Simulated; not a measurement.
**Calculated Zn-67 NMR of the central transition for ZnSO₄**

Cell: a COD entry whose atoms were relaxed with PBE, the cell held.

```cif
data_ZnSO4
_symmetry_space_group_name_H-M 'Pnma'
_symmetry_Int_Tables_number 62
_cell_length_a 8.6040
_cell_length_b 6.7460
_cell_length_c 4.7740
_cell_angle_alpha 90.000
_cell_angle_beta 90.000
_cell_angle_gamma 90.000
loop_
_atom_site_label
_atom_site_type_symbol
_atom_site_symmetry_multiplicity
_atom_site_Wyckoff_symbol
_atom_site_fract_x
_atom_site_fract_y
_atom_site_fract_z
Zn Zn 4 a 0.0000 0.0000 0.0000
S S 4 c 0.1788 0.2500 0.4722
O9 O 4 c 0.1283 0.2500 0.7718
O13 O 4 c 0.3550 0.2500 0.4504
O17 O 8 d 0.1250 0.0657 0.3364
```

One atom of each set is listed.

All values are calculated (DFT, PBE, plane waves and PAW, scalar-relativistic, 420 eV cutoff, Γ-centred 3×3×4 k-points, Fermi–Dirac smearing 0.02 eV), not measured.

Zn-67 has I = 5/2 and Q = 122.0 mb (Pyykkö 2018); at 21.1 T its Larmor frequency is ν₀ = 56.3 MHz. Only the quadrupole interaction is simulated: positions count from each site's isotropic chemical shift, and shift anisotropy, dipolar and J coupling are left out.

**Question.** Give C_Q, η, the quadrupolar product P_Q = |C_Q|(1 + η²/3)^½, the second-order isotropic shift and the breadth of the pattern (static powder) for each Zn site.

**Answer.** 

```tsv
site	first shell	C_Q (MHz)	η	P_Q (MHz)	δ_QIS (ppm)	breadth (kHz)
Zn	6 O at 1.98–2.29 Å	19.7	0.76	21.5	-878	365
```

δ_QIS = −(ν_Q²/30ν₀²)[I(I+1) − 3/4](1 + η²/3) × 10⁶ ppm with ν_Q = 3|C_Q|/[2I(2I−1)]; it falls as 1/B₀² in ppm, and the breadth as 1/B₀ in kHz.

The relaxation (6 steps) took 1.7 min of wall time (1.7 min of CPU time) and 0.71 GiB at its peak, on 1 thread of Arm Neoverse V2 (aarch64; 8 cores open to the job, memory cap 3.0 GiB, no GPU), a shared host with a load of 0.4 a core.
